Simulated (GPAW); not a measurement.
A run of GPAW 26.7.0 is set up as follows.

The input run.py:

```python
from ase import Atoms
from ase.dft.bandgap import bandgap
from ase.io import write
from gpaw import GPAW, PW

atoms = Atoms(['Hf', 'Hf', 'S', 'S', 'S', 'S', 'S', 'S'],
              cell=[[5.1340115123, 0.0, 0.0],
                    [0.0, 3.59888445, 0.0],
                    [-1.205881944, 0.0, 9.0894540011]],
              scaled_positions=[[0.71441515, 0.25, 0.34864046],
                                [0.28558485, 0.75, 0.65135954],
                                [0.47284278, 0.75, 0.17804855],
                                [0.52715722, 0.25, 0.82195145],
                                [0.76229764, 0.75, 0.55190101],
                                [0.23770236, 0.25, 0.44809899],
                                [0.12427096, 0.25, 0.82181522],
                                [0.87572904, 0.75, 0.17818478]],
              pbc=True)

calc = GPAW(mode=PW(600),
            xc='TB09',
            kpts={'size': (4, 6, 2), 'gamma': True},
            occupations={'name': 'fermi-dirac', 'width': 0.05},
            nbands=53,
            convergence={'density': 1e-05, 'energy': 1e-05},
            eigensolver='cg',
            maxiter=150,
            txt='gpaw.txt')
atoms.calc = calc
energy = atoms.get_potential_energy()
calc.write('gs.gpw')
write('result.traj', atoms)
print('Fermi level:', round(calc.get_fermi_level(), 4), 'eV')
print(f'Gap: {bandgap(calc)[0]:.4f} eV, direct: {bandgap(calc, direct=True)[0]:.4f} eV')
```

Potentials or basis: GPAW PAW data sets for LDA (gpaw-data 1.2.1), pw.

Launch:

```console
$ OMP_NUM_THREADS=1 python run.py
```

(1) Predict the band gap on the k mesh.

Results:

(1) 1.84 eV, indirect (least direct gap 1.87 eV).

Caveat: a model potential gives levels but no total energy; spin-orbit coupling is left out, which moves the levels of the heavy elements.

**The experiment to reproduce.**

“Insulator-to-superconductor transition in quasi-one-dimensional HfS3 under pressure”, 2021, arxiv:2111.02060 reports, for a bulk crystal of HfS3: band gap 2.45 eV (optical).

Measured gap of HfS3: 2.45 eV (optical; “Insulator-to-superconductor transition in quasi-one-dimensional HfS3 under pressure”, 2021, arxiv:2111.02060). This calculation gives 1.84 eV (-0.61 eV). Spin-orbit coupling on Hf is left out. The value is that of TB-mBJ on a finite k mesh, which can miss the band edges, without temperature or zero-point motion. The cell is a database's relaxed one, not the measured one, which moves gaps too.

Timing: a run of the TB-mBJ single point behind this (8 atoms in its input) took 22 min of wall time on one thread of AMD EPYC 7R43 (Zen 3). The host was shared with other jobs.
